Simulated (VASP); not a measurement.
# As: how does this run end? (local potentials)

As, R-3m (no. 166), 2 atoms in the cell. PBE, local potentials; PAW potentials As (PBE set).

INCAR.step1:
```
SYSTEM = As
ALGO = Normal ; EDIFF = 1E-6
ENCUT = 500 ; GGA = PE
ISMEAR = 0 ; KPAR = 2
LASPH = .True. ; LCHARG = .False.
LREAL = .False. ; LVHAR = .True.
LWAVE = .True. ; NBANDS = 12
NELM = 120 ; PREC = Accurate
SIGMA = 0.05
```

INCAR.step2, as INCAR.step1 but for:
```
- LWAVE = .True.
+ ISTART = 1
+ LVTOT = .True.
+ LWAVE = .False.
```

KPOINTS:
```
Automatic mesh
0
Gamma
  7 7 7
  0 0 0
```

POSCAR:
```
As
1.0
    1.8807968987      1.0858785957      3.5140619945
   -1.8807968987      1.0858785957      3.5140619945
    0.0000000000     -2.1717571915      3.5140619945
As
2
Direct
    0.2260000000      0.2260000000      0.2260000000
    0.7740000000      0.7740000000      0.7740000000
```

Commands (each step's output is kept before the next begins):
```
cat potpaw_PBE.64/As/POTCAR > POTCAR
cp INCAR.step1 INCAR
mpirun -np 2 vasp_std > vasp.out
mv LOCPOT LOCPOT.hartree
cp INCAR.step2 INCAR
mpirun -np 2 vasp_std > vasp.out
mv LOCPOT LOCPOT.total
```

## Answer

The run ends normally, but its results are wrong: mean exchange-correlation potential 0.000 in place of -9.966 eV.

Cause: LVHAR left on beside LVTOT in the second step, whose file then holds the electrostatic part alone. LVTOT writes the whole local potential to LOCPOT, and LVHAR leaves out exchange and correlation.

Changes that mend it:
```
(step 2)
- LVHAR = True
```

The working inputs serve as the yardstick here. Their own meshes and cutoffs needn't be converged.

Timing: 3 timed runs behind this (inputs of 2 atoms) took 7.5 s to 2 min of wall time each, on 2 MPI ranks of Intel Xeon 6975P-C (Granite Rapids). Of these: PBE relaxation, 2 min. The hosts were shared, so the times are rough.
